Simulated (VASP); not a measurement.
Wanted: the native input for a VASP 6.6.1 run.

```yaml
Task: electric field gradients
Functional: LDA
Potentials_or_basis: VASP PAW LDA potentials, release 64 (Ca_sv, F)
Cutoff: 520 eV
k_mesh: 7 × 7 × 9
Occupations: gaussian, width 0.02 eV
Spin: no spin polarisation
Further_INCAR_settings: ALGO = Normal; EDIFF = 1e-08
```

The structure of CaF2 lies in POSCAR:

```
CaF2
1.0
    3.7495730000      0.0000000000      0.0000000000
    0.0000000000      3.7495730000      0.0000000000
    0.0000000000      0.0000000000      3.0228940000
Ca F
1 2
Direct
    0.0000000000      0.0000000000      0.5000000000
    0.5000000000      0.0000000000      0.0000000000
    0.0000000000      0.5000000000      0.0000000000
```

The cell comes from a database or a generator and needn't be the stable form of this composition.

The input as run:

INCAR

```
SYSTEM = CaF2
PREC = Accurate
ENCUT = 520
EDIFF = 1E-8
ISMEAR = 0
SIGMA = 0.02
LREAL = .FALSE.
LASPH = .TRUE.
NELM = 80
ALGO = Normal
ISIF = 2
LWAVE = .FALSE.
LCHARG = .FALSE.
LEFG = .TRUE.
```

KPOINTS

```
Automatic mesh
0
G
  7 7 9
  0 0 0
```

Potentials or basis: VASP PAW LDA potentials, release 64 (Ca_sv, F).

Launch:

```bash
$ cat potpaw_LDA.64/Ca_sv/POTCAR potpaw_LDA.64/F/POTCAR > POTCAR
$ mpirun -np 1 vasp_std > vasp.out
```

It gave:

```json
{
  "Pressure": "-7.8 GPa",
  "Band gap on the k mesh": "4.94 eV, indirect (least direct gap 5.49 eV)"
}
```

Caveat: an odd mesh through Γ misses points on the zone boundary, where band edges often lie.

Run time: 15 s on 1 thread of Intel(R) Xeon(R) 6975P-C (Granite Rapids), with other jobs on the host, peak memory 0.15 GiB.
